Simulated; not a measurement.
Geometry optimisation: input, command and trajectory.

```yaml
crystal:
  lattice:
    - [3.6657255412, 0.0, 0.0]
    - [-1.8328627706, 3.174611442, 0.0]
    - [0.0, 0.0, 7.0653222587]
  atoms:
    - { symbol: Al, position: [0.0, 0.0, 0.0085614828] }
    - { symbol: Ag, position: [0.3333333333, 0.6666666667, 0.5429752989] }
    - { symbol: S, position: [0.3333333333, 0.6666666667, 0.1870289973] }
    - { symbol: S, position: [0.6666666667, 0.3333333333, 0.806434221] }
basis:
  ecutwfc: 420
kpoints:
  mp_grid: { grid: [9, 9, 4] }
hamiltonian:
  xc: pbe
scf:
  occupations: { method: gaussian, width: 0.02 }
output:
  forces: true
  stress: true
  eigenvalues: true
relax:
  adjacent_minimum: "off"
  f_tol: 0.01
  max_steps: 30
  cell: { stress_tol: 0.1, fix: [volume] }
```

```bash
dft run input.yaml --threads 1 --pin off --max-ram 2560MiB --backend cpu --events-out ev --progress --plain --runs-dir out
```

These are results of an electronic-structure code, DFT PBE, scalar-relativistic, plane waves, PAW, not measurements.

The volume is held at 1.1 times that of the relaxed cell.

Of 5 frames 4 are shown, positions in Å and forces in eV/Å; the SCF threshold varies from step to step. Steps run on the plane waves of an earlier cell, with a Pulay correction in the pressure. The basis is chosen afresh for the last frame, the zero of the energies, and at times for earlier ones too; energy and pressure step there, also at an unchanged geometry.

```xyz
4
Lattice="3.6657 0.0000 0.0000 -1.8329 3.1746 0.0000 0.0000 0.0000 7.0653" Properties=species:S:1:pos:R:3:forces:R:3 pbc="T T T" step=1 free_energy_over_end_meV_per_atom=0.49 pressure_GPa=-6.01
Al    0.0000    0.0000    0.0605    0.0000    0.0000    0.0232
Ag    0.0000    2.1164    3.8363    0.0000    0.0000   -0.0107
S     0.0000    2.1164    1.3214    0.0000    0.0000   -0.1399
S     1.8329    1.0582    5.6977    0.0000    0.0000    0.1274
4
Lattice="3.6780 0.0000 0.0000 -1.8390 3.1852 0.0000 0.0000 0.0000 7.0183" Properties=species:S:1:pos:R:3:forces:R:3 pbc="T T T" step=2 free_energy_over_end_meV_per_atom=0.35 pressure_GPa=-5.66
Al    0.0000    0.0000    0.0601    0.0000    0.0000   -0.0087
Ag    0.0000    2.1235    3.8109    0.0000    0.0000   -0.0134
S     0.0000    2.1235    1.2943    0.0000    0.0000    0.0929
S     1.8390    1.0617    5.6780    0.0000    0.0000   -0.0707
4
Lattice="3.6700 0.0000 0.0000 -1.8350 3.1783 0.0000 0.0000 0.0000 7.0488" Properties=species:S:1:pos:R:3:forces:R:3 pbc="T T T" step=3 free_energy_over_end_meV_per_atom=0.00 pressure_GPa=-5.81
Al    0.0000    0.0000    0.0617    0.0000    0.0000   -0.0101
Ag    0.0000    2.1189    3.8233    0.0000    0.0000   -0.0003
S     0.0000    2.1189    1.3077    0.0000    0.0000    0.0016
S     1.8350    1.0594    5.6977    0.0000    0.0000    0.0088
4
Lattice="3.6693 0.0000 0.0000 -1.8346 3.1777 0.0000 0.0000 0.0000 7.0516" Properties=species:S:1:pos:R:3:forces:R:3 pbc="T T T" step=5 free_energy_over_end_meV_per_atom=0.00 pressure_GPa=-5.81
Al    0.0000    0.0000    0.0615    0.0000    0.0000   -0.0069
Ag    0.0000    2.1185    3.8243    0.0000    0.0000   -0.0004
S     0.0000    2.1185    1.3082    0.0000    0.0000    0.0019
S     1.8346    1.0592    5.7008    0.0000    0.0000    0.0054
```

Time: 36 s on 1 thread of Arm Neoverse V1, on a shared host, peak memory 0.39 GiB.